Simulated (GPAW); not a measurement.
# BaC2 (P1) in GPAW: single point with PBE

Aim: the single point of BaC2 with PBE.

Program: GPAW 26.7.0. These are calculated values, not measurements. Logs are shortened: lines on timing, memory, paths and dates and some standing lists are left out, and cuts for length are marked. The log counts tension as positive stress, the text compression.

## (1) The cell of the first run

The typed cell holds 3 atoms: a = 4.788 Å, b = 4.788 Å, c = 4.788 Å, α = 125.19°, β = 125.19°, γ = 81.22°.

The cell comes from a database or a generator and needn't be the stable form of this composition.

## (2) Single point, PBE (atoms moved at random, drawn with an rms of 0.05 Å)

File run.py:

```python
from ase import Atoms
from ase.dft.bandgap import bandgap
from ase.io import write
from ase.units import GPa
from gpaw import GPAW, PW

atoms = Atoms(['Ba', 'C', 'C'],
              cell=[[-2.203521, 2.203521, 3.634493],
                    [2.203521, -2.203521, 3.634493],
                    [2.203521, 2.203521, -3.634493]],
              scaled_positions=[[0.007244, -0.01591, -0.000355],
                                [0.402906, 0.412418, -0.001363],
                                [0.579702, 0.586878, 0.003364]],
              pbc=True)

calc = GPAW(mode=PW(800),
            xc='PBE',
            kpts={'size': (9, 9, 9), 'gamma': True},
            occupations={'name': 'fermi-dirac', 'width': 0.05},
            nbands=19,
            convergence={'density': 1e-05, 'energy': 1e-05},
            maxiter=150,
            txt='gpaw.txt')
atoms.calc = calc
energy = atoms.get_potential_energy()
forces = atoms.get_forces()
stress = atoms.get_stress()
calc.write('gs.gpw')
write('result.traj', atoms)
print(f'Energy: {energy:.6f} eV')
print('Forces (eV/A):')
print(forces.round(4))
print('Stress (GPa):', (stress / GPa).round(3))
print('Fermi level:', round(calc.get_fermi_level(), 4), 'eV')
print(f'Gap: {bandgap(calc)[0]:.4f} eV, direct: {bandgap(calc, direct=True)[0]:.4f} eV')
```

Potentials or basis: GPAW PAW data sets (gpaw-data 1.2.1), pw.

Run with:

```sh
$ OMP_NUM_THREADS=1 python run.py
```

gpaw.txt:

```text
__  _  _
 | _ |_)|_||  |
 |__||  | ||/\| - 26.7.0

Input parameters:
  mode=PW(ecut=800.0),
  convergence={'density': 1e-05, 'energy': 1e-05},
  kpts=MonkhorstPack(size=(9, 9, 9), gamma=True),
  maxiter=150,
  nbands=19,
  occupations=Occupations(name='fermi-dirac', width=0.05),
  xc=XC(name='PBE')

Diagonalizing LCAO Hamiltonian
Converting LCAO to pw mode

        C
        C

       Ba

Atoms  # Å, Bohr magnetons
|   | symbol |         x |         y |         z |    initial magnetic moments |
|---|--------|-----------|-----------|-----------|-----------------------------|
| 0 |     Ba | -0.051803 |  0.050238 | -0.030206 | ( 0.0000,  0.0000,  0.0000) |
| 1 |      C |  0.017956 | -0.023963 |  2.968243 | ( 0.0000,  0.0000,  0.0000) |
| 2 |      C |  0.023225 | -0.008400 |  4.227700 | ( 0.0000,  0.0000,  0.0000) |

Unit cell  # Å
| periodic |         x |         y |         z |  lengths |     angles |
|----------|-----------|-----------|-----------|----------|------------|
|      yes | -2.203521 |  2.203521 |  3.634493 | 4.787541 | 125.192029 |
|      yes |  2.203521 | -2.203521 |  3.634493 | 4.787541 | 125.192029 |
|      yes |  2.203521 |  2.203521 | -3.634493 | 4.787541 |  81.220209 |

Number of symmetries: 1
Symmetry operations  # r_c * U_cc + t_c -> r_c
|   | kind |            matrix            |
|---|------|------------------------------|
| 0 |  E   |  1, 0, 0,  0, 1, 0,  0, 0, 1 |

BZ-sampling:
  Number of BZ points: 729
  Number of IBZ points: 365

  Monkhorst-Pack size: [9, 9, 9]
  Monkhorst-Pack shift: [0, 0, 0]

K-points  # in reciprocal-cell coordinates
|     |                                coordinates |     weight |
|-----|--------------------------------------------|------------|
|   0 | (  0.00000000,   0.00000000,   0.00000000) | 0.00137174 |
|   1 | (  0.00000000,   0.00000000,   0.11111111) | 0.00274348 |
|   2 | (  0.00000000,   0.00000000,   0.22222222) | 0.00274348 |
|   3 | (  0.00000000,   0.00000000,   0.33333333) | 0.00274348 |
|   4 | (  0.00000000,   0.00000000,   0.44444444) | 0.00274348 |
|   5 | (  0.00000000,   0.11111111,  -0.44444444) | 0.00274348 |
|   6 | (  0.00000000,   0.11111111,  -0.33333333) | 0.00274348 |
|   7 | (  0.00000000,   0.11111111,  -0.22222222) | 0.00274348 |
|   8 | (  0.00000000,   0.11111111,  -0.11111111) | 0.00274348 |
|   9 | (  0.00000000,   0.11111111,   0.00000000) | 0.00274348 |
| ... |                                            |            |
| 364 | (  0.44444444,   0.44444444,   0.44444444) | 0.00274348 |

Plane wave coefficients: 3676
Cutoff: 800.0 eV

Spin-components: 1 (collinear spins)
Bands:           19
Projectors:      16
Spin-degeneracy: 2
Datatype:        complex128

Parallelization:
  kpt:    1
  domain: 1
  band:   1

Density:
  Valence electrons: 18.0
  Components: 1
  Grid points: [32 32 32]
  Charge: 0.0  # |e|

Potential:
  Grid points: [32 32 32]

species:
  Ba:
    name:    Barium
    Z:       56.0
    valence: 10
    core:    46
    charge:  0.0  # [|e|]
    compensation charges:
      type: gauss
      rc: 0.37  # [Å]
      lmax: 2
    cutoffs:
      filter: 2.06  # [Å]
      core: 2.33  # [Å]
    projectors
    | kind |    occ | energy [eV] | rcut [Å] |
    |------|--------|-------------|----------|
    |   5s |  2.000 |     -33.644 |    1.164 |
    |   6s |  2.000 |      -3.229 |    1.164 |
    |   5p |  6.000 |     -18.744 |    1.164 |
    |    p |        |       0.000 |    1.164 |
    |    d |        |       0.000 |    1.164 |
    |    d |        |      27.211 |    1.164 |

    Using partial waves for Ba as LCAO basis

  C:
    name:    Carbon
    Z:       6.0
    valence: 4
    core:    2
    charge:  0.0  # [|e|]
    compensation charges:
      type: gauss
      rc: 0.20  # [Å]
      lmax: 2
    cutoffs:
      filter: 1.14  # [Å]
      core: 1.14  # [Å]
    projectors
    | kind |    occ | energy [eV] | rcut [Å] |
    |------|--------|-------------|----------|
    |   2s |  2.000 |     -13.751 |    0.635 |
    |   2p |  2.000 |      -5.284 |    0.635 |
    |    s |        |      13.461 |    0.635 |
    |    p |        |      21.927 |    0.635 |
    |    d |        |       0.000 |    0.635 |

    Using partial waves for C as LCAO basis

Reference energy: -223333.098742  # eV

eigensolver:
  PPCG
  Converge bands: occupied
  niter=2

density mixing:
  MSR1-Mixer
  Pratt-step length: 0.05
  Maximum mixing coefficient: 0.75
  Old densities: 10
  SVD Regularization: 0.005
  Good broyden scale: 1.0
  Trust region scale: 1.0
  Backstep threshold: 4.0
  History deletion threshold: 6.0
  Fourier metric: weight=20.0, sigma=0.015

occupation numbers:
  Fermi-Dirac:
    width: 0.0500  # eV

poisson solver:
  ecut: 6400.0  # eV

xc functional:
  name: PBE with 2 nearest neighbor stencil

convergence criteria:
- Maximum integral of absolute [dens]ity change: 1e-05 electrons / valence electron
- Maximum [total energy] change in last 3 cyles: 1e-05 eV / valence electron
- Maximum integral of absolute [eigenst]ate change: 4e-08 eV^2 / valence electron
maximum number of iterations: 150

SCF iterations
|iter     | |      energy | eigst |  dens |
|---------|-|-------------|-------|-------|
|iter:   1| |  -22.953153 | +0.14 |       |
|iter:   2| |  -22.320246 | -1.87 | -0.84 |
|iter:   3| |  -20.073882 | -0.91 | -0.89 |
|iter:   4| |  -20.061100 | -2.48 | -1.51 |
|iter:   5| |  -20.065943 | -3.21 | -1.83 |
|iter:   6| |  -20.066120 | -4.66 | -2.67 |
|iter:   7| |  -20.066161 | -5.39 | -3.18 |
|iter:   8| |  -20.066156c| -6.08 | -3.51 |
|iter:   9| |  -20.066157c| -7.71c| -4.03 |
|iter:  10| |  -20.066157c| -8.29c| -4.56 |
|iter:  11| |  -20.066157c| -8.77c| -5.33c|

Converged in 11 steps
Energy contributions relative to reference atoms: (reference = -223333.098742)

Energy contributions:
  Kinetic:          18.553325
  Coulomb:         -18.114236
  Zero:             -0.018287
  External:          0.000000
  Xc:              -20.486959
  Entropy:          -0.000000
  Spinorbit:         0.000000
  ----------------------------
  Free energy:     -20.066157
  Extrapolated:    -20.066157

dipole moment: (38.584012, -11.864992, -22.914341)  # |e|*Ang

Fermi level: 4.644
Eigenvalues  # (at kpt = [0.000, 0.000, 0.000])
| band index |      eig [eV] | occ [0-2] |
|------------|---------------|-----------|
|          0 |       -22.316 |     2.000 |
|          1 |        -8.368 |     2.000 |
|          2 |        -7.438 |     2.000 |
|          3 |        -7.426 |     2.000 |
|          4 |        -7.348 |     2.000 |
|          5 |         1.178 |     2.000 |
|          6 |         2.091 |     2.000 |
|          7 |         2.885 |     2.000 |
|          8 |         2.894 |     2.000 |
|          9 |         7.036 |     0.000 |
|         10 |         7.039 |     0.000 |
|         11 |         7.606 |     0.000 |
|         12 |         8.538 |     0.000 |
|         13 |         9.674 |     0.000 |
|         14 |        11.824 |     0.000 |
|         15 |        12.439 |     0.000 |
|         16 |        13.240 |     0.000 |
|        ... |               |           |
|         18 |        17.617 |     0.000 |

Gap: 1.681 eV
Transition (v -> c):
  (s=0, k=332, n=8, [0.44, 0.11, -0.11]) -> (s=0, k=288, n=9, [0.44, -0.44, 0.00])
Direct/indirect transitions are different
Direct gap: 2.393 eV
Transition at: (s=0, k=288, n=8, [0.44, -0.44, 0.00])

Forces  # eV/Ang
|        x |        y |        z |
|----------|----------|----------|
|  0.12153 | -0.11193 | -0.01423 |  # Ba   0
| -0.05916 |  0.06091 | -0.34560 |  # C    1
| -0.06239 |  0.05103 |  0.35964 |  # C    2

Stress tensor  # eV/Ang^3
|         x |         y |         z |
|-----------|-----------|-----------|
|  0.000839 |  0.001003 | -0.000208 |
|  0.001003 |  0.000812 | -0.000508 |
| -0.000208 | -0.000508 | -0.003218 |

# Writing to gs.gpw (mode='')
```

Run time: 4.6 min. Hardware: 1 thread of Intel Xeon at 2.80GHz (Skylake/Cascade Lake), shared host; peak memory 0.88 GiB.

What came out:

* Free energy: -20.0662 eV
* Pressure: 0.1 GPa
* Largest force: 0.369 eV/Å
* Band gap on the k mesh: 1.68 eV, indirect (least direct gap 2.39 eV)

Forces on the atoms (eV/Å):
```
Ba   0.122 -0.112 -0.014
C   -0.059  0.061 -0.346
C   -0.062  0.051  0.360
```

Stress tensor (GPa, compression positive):
```
-0.13 -0.16  0.03
-0.16 -0.13  0.08
 0.03  0.08  0.52
```

Caveat: spin-orbit coupling is left out, which moves the levels of the heavy elements; an odd mesh through Γ misses points on the zone boundary, where band edges often lie.
